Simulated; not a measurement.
A 5-atom cell of CaZn2P2 started from a crystallographic database, relaxed with r2SCAN in a plane-wave code: space group P-3m1 (No. 164), trigonal; a = 4.014 Å, c = 6.811 Å in the conventional setting, 19.01 Å³ an atom. Around Ca lie 6 P at 2.93 Å; around Zn lie 4 P at 2.42–2.52 Å; around P lie 4 Zn at 2.42–2.52 Å and 3 Ca at 2.93 Å. The primitive cell holds 5 atoms in 95.03 Å³. The values are computed, spin-unpolarised, and not measurements.

Computed values: PBE gives a gap of 0.84 eV and PBE0 (25 % exact exchange) 2.17 eV; one over PBE's mean ε∞ is 0.091. HSE06 (6×6×2) gives a least gap of 1.52 eV and a least direct gap of 1.94 eV.

What is the density?
The cell holds 1 Ca, 2 Zn, 2 P: M = 1×40.078 + 2×65.380 + 2×30.974 = 232.79 u in V = 95.03 Å³. ρ = 1.66054 × M/V = 1.66054 × 232.79/95.03 = 4.068 g/cm³, for the static r2SCAN lattice.

Taking the gap as linear in the share of unscreened exchange, estimate the gap of the hybrid whose share is 1/ε∞.
The slope is (2.17 − 0.84)/0.25 = 5.32 eV per unit share, so E_g ≈ 0.84 + 5.32 × 0.091 = 1.32 eV. The run with that share gives 1.31 eV (6×6×2 mesh), -0.01 eV from the straight line.

At what wavelength does absorption set in by HSE06, excitons left aside?
λ = 1239.84 eV nm/E: 816 nm for the least gap, where it needs phonons and is weak, and 639 nm for direct transitions. The direct edge lies in the visible range.

The meshes of the hybrids are coarse, so their gaps aren't converged to the digits shown.

Cost: 8 timed runs behind this (inputs of 5 atoms) took 3.9 s to 3.6 min of wall time each (median 21 s), on 2 threads of AMD EPYC 7R13 (Zen 3), plus one NVIDIA H100 GPU for 3 of the runs. Of these: PBE band structure, 5.7 s on 2 threads; HSE06 single point, 45 s on one NVIDIA H100 GPU, with 2 threads. The times give a sense of scale, and aren't a controlled comparison. The hosts were shared with other jobs. The program was a development build.
